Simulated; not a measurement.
# Ti: how the free axis answers a strain

Ti, P6/mmm, a = 4.568 Å, c = 2.825 Å. This isn't the element's structure at ambient conditions. The program: r2SCAN, PAW, 500 eV, Γ-centred 12×12×18 mesh on 3 atoms, Gaussian smearing 0.10 eV; no spin polarisation. Series: biaxial strain in the a-b plane, c and atoms relaxed; x is the strain in per cent. y is the change of c in per cent of 2.825 Å.

| x (%) | y (%) |
| --- | --- |
| -3.0 | ? |
| -2.0 | 0.86 |
| -1.0 | 0.41 |
| 0.0 | 0.00 |
| 1.0 | -0.38 |
| 2.0 | -0.71 |
| 3.0 | -1.01 |

Task: Fit y = c1 x + c2 x² to the other rows, say what c1 measures, and predict the missing y.

Result: Least squares on the rows shown. y = −0.3928 x + 0.01867 x². With no stress along c, c1 = −2C13/C33 = -0.393. At x = -3.0 the fit asked for gives 1.35 %. The run gave 1.35 %, the same to the digits shown.

Cost: 7 runs of about 16 core-minutes in all, on Arm Neoverse V1 (shared hosts).